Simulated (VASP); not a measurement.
A run of VASP 6.6.1 is set up as follows.

Contents of POSCAR:

```
SrTe
1.0
    4.0879160000      0.0000000000      0.0000000000
    0.0000000000      4.0879160000      0.0000000000
    0.0000000000      0.0000000000      4.0879160000
Te Sr
1 1
Direct
    0.5000000000      0.5000000000      0.5000000000
    0.0000000000      0.0000000000      0.0000000000
```

The input INCAR.step1:

```
SYSTEM = SrTe
PREC = Accurate
ENCUT = 450
EDIFF = 1E-8
ISMEAR = 0
SIGMA = 0.01
LREAL = .False.
LASPH = .True.
NELM = 60
ALGO = Normal
LWAVE = .True.
LCHARG = .False.
METAGGA = R2SCAN
LMIXTAU = .True.
```

The input INCAR.step2:

```
SYSTEM = SrTe
PREC = Accurate
ENCUT = 450
EDIFF = 1E-8
ISMEAR = 0
SIGMA = 0.01
LREAL = .False.
LASPH = .True.
NELM = 1
ALGO = Exact
LWAVE = .True.
LCHARG = .False.
METAGGA = R2SCAN
LMIXTAU = .True.
NBANDS = 430
LOPTICS = .True.
ISTART = 1
```

Contents of INCAR.step3:

```
SYSTEM = SrTe
PREC = Accurate
ENCUT = 450
EDIFF = 1E-8
ISMEAR = 0
SIGMA = 0.01
LREAL = .False.
LASPH = .True.
ALGO = EVGW0
LWAVE = .False.
LCHARG = .False.
METAGGA = R2SCAN
LMIXTAU = .True.
NELMGW = 1
NBANDS = 430
ENCUTGW = 150
NOMEGA = 64
PRECFOCK = Fast
ISTART = 1
NBANDSGW = 16
```

File KPOINTS:

```
regular mesh
0
Gamma
  3 3 3
  0 0 0
```

Potentials or basis: VASP PAW PBE potentials, release 64 (Te_GW, Sr_sv_GW).

Command:

```sh
$ cat potpaw_PBE.64/Te_GW/POTCAR potpaw_PBE.64/Sr_sv_GW/POTCAR > POTCAR
$ cp INCAR.step1 INCAR
$ mpirun -np 1 vasp_std > vasp.out
$ cp INCAR.step2 INCAR
$ mpirun -np 1 vasp_std > vasp.out
$ cp INCAR.step3 INCAR
$ mpirun -np 1 vasp_std > vasp.out
```

Q: Estimate the quasiparticle gap.

A: 2.49 eV.

Q: Predict the least direct quasiparticle gap.

A: 2.81 eV.

Q: What does it give for the band gap on the k mesh, mean-field level?

A: 1.76 eV, indirect (least direct gap 2.03 eV).

Caveat: the k mesh is coarse (spacing up to 0.51 Å⁻¹), so the values aren't converged; bands, screening cutoff and mesh are small and nothing is extrapolated, so the quasiparticle values aren't converged; spin-orbit coupling is left out, which moves the levels of the heavy elements; an odd mesh through Γ misses points on the zone boundary, where band edges often lie.

The VASP run behind this (2 atoms in its input) took 2.1 min of wall time on one MPI rank of Intel Xeon 6975P-C (Granite Rapids). The host was shared with other jobs, which can slow a run.
